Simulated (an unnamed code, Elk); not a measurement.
Where the states of MgTl lie

```yaml
crystal:
  lattice:
    - [3.63500, 0.00000, 0.00000]
    - [0.00000, 3.63500, 0.00000]
    - [0.00000, 0.00000, 3.63500]
  atoms:
    - { symbol: Mg, position: [0.00000, 0.00000, 0.00000] }
    - { symbol: Tl, position: [0.50000, 0.50000, 0.50000] }
```

The conventional cell has a = 3.635 Å, b = 3.635 Å, c = 3.635 Å, α = 90.00°, β = 90.00°, γ = 90.00°. Mg (atom 1) is surrounded by 8 Tl at 3.15 Å. Around Tl (atom 2) lie 8 Mg at 3.15 Å.

The cell is COD entry 1523145, as deposited and not checked against the literature; nothing was relaxed. It is an old determination, and later ones may differ.

No spin–orbit coupling, which matters for the heavy atoms here.

Theory: DFT, PBE, all-electron APW+lo, Dirac cores, scalar-relativistic bands (Elk 11.2.3 with local patches).

The runs use a Γ-centred 9×9×9 k mesh, Fermi–Dirac smearing of 0.0544 eV, R·Kmax = 8 on the mean sphere radius, lmax = 10, no spin polarisation; Elk's stock basis has no local orbital for empty d or f shells, so empty levels can lie too high; the unnamed code's LAPW agrees with Elk's plain run of this crystal in finding no gap (where the two part, Elk's levels and gaps are left out).

States per eV and cell, averaged over 0.6 eV, from -12.5 to 6.4 eV, with energies (bin centres) from the Fermi level; empty bins are left out. The partial columns, the largest 5 alone, are parts inside the muffin-tin spheres by angular momentum, or the part between the spheres (interstitial), summed over atoms of an element.

```tsv
E (eV)	total	Tl d	interstitial	Tl p	Tl s	Mg s
-12.3	0.32	0.30	0.02	0.00	0.00	0.00
-11.7	14.22	13.69	0.49	0.00	0.01	0.01
-11.1	2.76	2.69	0.07	0.00	0.00	0.00
-9.4	0.12	0.00	0.06	0.00	0.06	0.01
-8.8	0.28	0.00	0.13	0.00	0.13	0.01
-8.2	0.40	0.00	0.17	0.01	0.19	0.02
-7.6	0.58	0.01	0.24	0.01	0.29	0.02
-7.1	0.67	0.01	0.26	0.02	0.36	0.01
-6.5	0.56	0.01	0.20	0.02	0.31	0.01
-5.9	0.45	0.01	0.15	0.01	0.27	0.00
-5.3	0.25	0.00	0.07	0.01	0.16	0.00
-4.8	0.17	0.00	0.07	0.02	0.08	0.01
-4.2	0.31	0.00	0.18	0.06	0.04	0.04
-3.6	0.44	0.01	0.26	0.09	0.02	0.05
-3.0	0.67	0.01	0.39	0.14	0.04	0.07
-2.4	0.87	0.02	0.50	0.18	0.06	0.08
-1.9	0.81	0.02	0.45	0.17	0.07	0.06
-1.3	0.75	0.02	0.42	0.17	0.06	0.04
-0.7	0.80	0.02	0.45	0.20	0.06	0.03
-0.1	0.72	0.02	0.40	0.17	0.05	0.03
0.5	0.82	0.03	0.45	0.18	0.05	0.05
1.0	0.93	0.04	0.52	0.18	0.04	0.07
1.6	1.01	0.05	0.57	0.19	0.03	0.09
2.2	1.02	0.04	0.57	0.22	0.03	0.07
2.8	1.09	0.05	0.61	0.23	0.03	0.05
3.3	1.03	0.05	0.58	0.22	0.02	0.05
3.9	0.98	0.05	0.54	0.22	0.02	0.05
4.5	1.07	0.05	0.60	0.23	0.02	0.05
5.1	1.26	0.06	0.73	0.20	0.05	0.06
5.7	1.07	0.05	0.63	0.15	0.04	0.05
6.2	1.30	0.06	0.76	0.19	0.03	0.08
```

**Question.** Which of the resolved shells contributes most within 0.3 eV of the Fermi level?

**Answer.** Tl p, with 23 % of all states there; Tl s follows with 7 %.

**Question.** Where is the centre of the filled Tl d states between -15 eV and the top of the filled states?

**Answer.** -11.53 eV from the Fermi level.

Wall times with 2 atoms in the input: unnamed code, 13 s, on one thread (processor not recorded). The unnamed code was a development build.
